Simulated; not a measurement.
**A run on TiSi that went wrong**

The input below was meant for crystalline TiSi, with PBEsol, plane waves and PAW.

```yaml
crystal:
  lattice:
    - [3.798949, 0.0, 0.0]
    - [0.0, 1.806697, 2.139481]
    - [0.0, -1.806697, 2.139481]
  atoms:
    - { symbol: Ti, position: [0.0, 0.044836, 0.044836] }
    - { symbol: Si, position: [0.5, 0.556664, 0.556664] }
basis:
  ecutwfc: 420
kpoints:
  mp_grid: { grid: [12, 16, 16] }
hamiltonian:
  xc: pbesol
scf:
  occupations: { method: gaussian, width: 0.1 }
output:
  forces: true
  stress: true
  eigenvalues: true
magnetization:
  spin_orbit: true
```

Command:

```bash
dft run input.yaml --threads 1 --pin off --max-ram 2560MiB --backend cpu --events-out ev --progress --plain --runs-dir out
```

The program printed:

```text
Error: inconsistent input (magnetization.spin_orbit, magnetization.noncollinear): true requires noncollinear: true — spin–orbit coupling acts on 2-spinor wavefunctions; set both flags
```

Problem. What is wrong, and how is it cured?

Solution. The fault is spin-orbit coupling without non-collinear spin. The coupling acts on two-component spinors. The cure is the spin-orbit key removed, as no coupling was intended (to keep it, non-collinear spin must be switched on).

Mended input, as a difference:

```diff
-magnetization:
-  spin_orbit: true
```

With the mended input the run converges and gives no gap, a pressure of -4.46 GPa.

Time of the mended run: 45 s on 1 thread of Intel(R) Xeon(R) Processor @ 2.50GHz (Skylake/Cascade Lake), with other jobs on the host, peak memory 0.52 GiB.